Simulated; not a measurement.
A plane-wave DFT run (scalar-relativistic PAW potentials unless the input names others): input and command.

```yaml
crystal:
  lattice:
    - [1.2668266728, -2.3085190315, 0.0]
    - [1.2668266728, 2.3085190315, 0.0]
    - [0.0, 0.0, 3.1478546084]
  atoms:
    - { symbol: Ge, position: [0.5, 0.5, 0.0] }
basis:
  ecutwfc: 420
kpoints:
  mp_grid: { grid: [28, 27, 27] }
hamiltonian:
  xc: pbesol
scf:
  occupations: { method: gaussian, width: 0.15 }
  max_iter: 100
output:
  forces: true
  eigenvalues: true
  stress: true
```

```bash
dft run input.yaml --threads 1 --pin off --max-ram 2560MiB --backend cpu --events-out ev --progress --plain --runs-dir out
```

Abridged log:
```
Warning: crystal.symmetry: narrowed to the stabiliser of the k-point mesh — unitary ops 8 → 4; excluded 4 operations that carry a point of the 28×27×27 mesh (shift [0, 0, 0]) off the mesh (the run samples exactly the mesh kpoints.mp_grid names, as under crystal.symmetry.detect: false, and its converged state has the mesh's symmetry, not the crystal's; ε∞, the Born charges and the force constants of a linear response (`dielectric:` by the response, `phonons.method: dfpt`) are averaged over those of the crystal's operations that the state keeps within a tolerance, where `mesh_tensors`, `unaverag ...
Basis set: ecut = 420 eV, 373 PW (Γ), exchange–correlation on 36×36×48 points (8 copies of the dense FFT grid, shifted against one another)
Bands: 11, of which v1, the nominal top of the filled ones, is band 7 counted from 1 (6 counted from 0)
Symmetry: 4 space group operations
k-points: 5306 of 20412
SCF iter   1: F=—  HF=-4252.926417 eV  |F-HF|=—  |Δ(HF+E_count)|=         —  Δρ=1.84e-3  dr2=7.50e-4  ethr=1.77e-3  ⟨swp⟩=5.0  Hψ=315636  notcnv=0
SCF iter   2: F=—  HF=-4252.926054 eV  |F-HF|=—  |Δ(HF+E_count)|=   3.62e-4  Δρ=1.10e-3  dr2=2.90e-4  ethr=5.35e-6  ⟨swp⟩=2.3  Hψ=134953  notcnv=0
SCF iter   3: F=—  HF=-4252.926018 eV  |F-HF|=—  |Δ(HF+E_count)|=   3.68e-5  Δρ=2.43e-4  dr2=8.71e-6  ethr=2.07e-6  ⟨swp⟩=2.3  Hψ=77836  notcnv=0
SCF iter   4: F=—  HF=-4252.926003 eV  |F-HF|=—  |Δ(HF+E_count)|=   1.42e-5  Δρ=9.59e-5  dr2=7.91e-7  ethr=6.22e-8  ⟨swp⟩=2.1  Hψ=87380  notcnv=0
SCF iter   5: F=—  HF=-4252.926003 eV  |F-HF|=—  |Δ(HF+E_count)|=   6.58e-7  Δρ=3.24e-5  dr2=1.55e-7  ethr=5.65e-9  ⟨swp⟩=2.0  Hψ=95045  notcnv=0
SCF iter   6: F=-4252.926003 eV  HF=-4252.926003 eV  |F-HF|=3.79e-8  |Δ(HF+E_count)|=   8.45e-8  Δρ=1.42e-5  dr2=2.37e-8  ethr=7.14e-10  ⟨swp⟩=4.3  Hψ=173186  notcnv=0
SCF 1 converged in 6 iterations: F = -4252.926003 eV  dr2 = 2.37e-8
SCF converged after 6 iterations
Free energy (F): -4252.926003 eV
Harris-Foulkes:  -4252.926003 eV  (|F-HF|=3.79e-8)
Internal energy: -4252.920536 eV  (E = F + TS)
E sigma→0 (E₀):  -4252.923269 eV
Entropy (-TS):   -0.005467 eV (-5.467 meV/atom)
Fermi energy:    11.237527 eV
--- Forces (eV/Å), atoms counted from 1 ---
  atom   1  Ge     0.00000000     0.00000000     0.00000000
--- Stress (GPa, compression-positive) ---
       23.498499       0.213737       0.000000
        0.213737      20.194631       0.000000
        0.000000       0.000000     -11.941454
  P = ⅓ Tr σ = 10.5839 GPa (105.839 kbar)
```

One setting here is unusual or wrong in general: a mesh that breaks the symmetry (kpoints.mp_grid.grid: [28, 28, 26] → [28, 27, 27]). For this cell it did little harm to the result: the run converged in 6 SCF iterations (reference: 6) with an energy at zero smearing 0.39 meV/atom above the reference's, pressure 10.58 GPa, largest force 0.000 eV/Å, no gap on the mesh. The program drops the symmetry operations that the mesh breaks, which leaves more k-points to solve, 5306 here. The stress tensor, though, breaks the crystal's symmetry by up to 0.21 GPa, which comes from the mesh. A reference run from the same start on usual settings converged with pressure 10.60 GPa, largest force 0.000 eV/Å, no gap on the mesh.

It took 49 s on 1 thread of Arm Neoverse V2, with other jobs on the host, peak memory 1.3 GiB.